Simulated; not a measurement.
The system is GaP.

```xyz
4
Lattice="3.8417 0.0000 0.0000 -1.9209 3.3270 0.0000 0.0000 0.0000 6.3329" Properties=species:S:1:pos:R:3 pbc="T T T"
Ga    0.0000    2.2180    0.0003
Ga    1.9209    1.1090    3.1668
P     0.0000    2.2180    2.3682
P     1.9209    1.1090    5.5346
```

Measurements of this composition are mostly on another form, of space group No. 216.

Base run:

```yaml
Program: an electronic-structure code
Functional: r2SCAN
Potentials_or_basis: built-in PAW
Cutoff: "500 eV (not typed: the program's choice for these potentials)"
k_mesh: 8 × 8 × 4
Occupations: fermi-dirac, width 0.05 eV
Spin: no spin polarisation
```

Its results: band gap on the k mesh 1.74 eV, direct; pressure 0.1 GPa.

Question: The run is repeated on the same cell with these changes: functional from r2SCAN to PBE; cutoff from 500 eV (not typed: the program's choice for these potentials) to 420 eV (not typed: the program's choice for these potentials); k mesh from 8 × 8 × 4 to 4 × 4 × 2. What comes out?

Answer: Band gap on the k mesh 1.35 eV, direct; pressure 2.7 GPa.

Several settings changed at once, so the effect can't be laid on one alone.

Caveats: some runs use coarse meshes; the PAW data sets come from PBE, with cores solved anew for the run's functional, which leaves a small shift of forces and pressure (some runs).

Wall time of the runs with 4 atoms in the input: PBE single point, 0.69 s; r2SCAN band structure, 18 s. They ran on 2 threads of Arm Neoverse V2. The times give a sense of scale, and aren't a controlled comparison. The hosts were shared, so the times are rough. The program was a development build.
